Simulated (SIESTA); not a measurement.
Crystal: SbAs.

```
CELL_PARAMETERS angstrom
2.03271 1.17359 3.71659
-2.03271 1.17359 3.71659
0.00000 -2.34718 3.71659
ATOMIC_POSITIONS crystal
Sb 0.77090 0.77090 0.77090
As 0.22910 0.22910 0.22910
```

The cell is a database's computed one.

Base run:

| Item | Value |
| --- | --- |
| Program | SIESTA 5.4.2 |
| Functional | BLYP |
| Potentials or basis | PseudoDojo 0.4 standard (PBE files) |
| Basis | DZP (energy shift 0.003 Ry; two zetas on semicore shells) |
| Grid cutoff | 500 Ry |
| Energy shift | 0.003 Ry |
| k mesh | 8 × 8 × 8 |
| Occupations | fermi-dirac, width 0.05 eV |
| Spin | no spin polarisation |

Its results: band gap on the k mesh none (metal or under the smearing width); pressure 6.6 GPa; largest force 0.469 eV/Å.

Q: The run is repeated on the same cell with these changes: functional from BLYP to vdW-DF-cx. What comes out?

A: Band gap on the k mesh none (metal or under the smearing width); pressure 0.6 GPa; largest force 0.476 eV/Å.

Caveats: the potentials were made for another functional, which shifts forces and pressure; spin-orbit coupling is left out, which moves the levels of the heavy elements; the basis of atomic orbitals isn't converged, which shifts pressures, moduli and gaps.

Wall time of the runs with 2 atoms in the input: BLYP band structure, 32 s; vdW-DF-cx band structure, 48 s. They ran on one thread of Arm Neoverse V1. Launch command of the longer: `siesta SbAs.fdf > SbAs.out 2>&1`. The times give a sense of scale, and aren't a controlled comparison. The hosts were shared, so the times are rough.
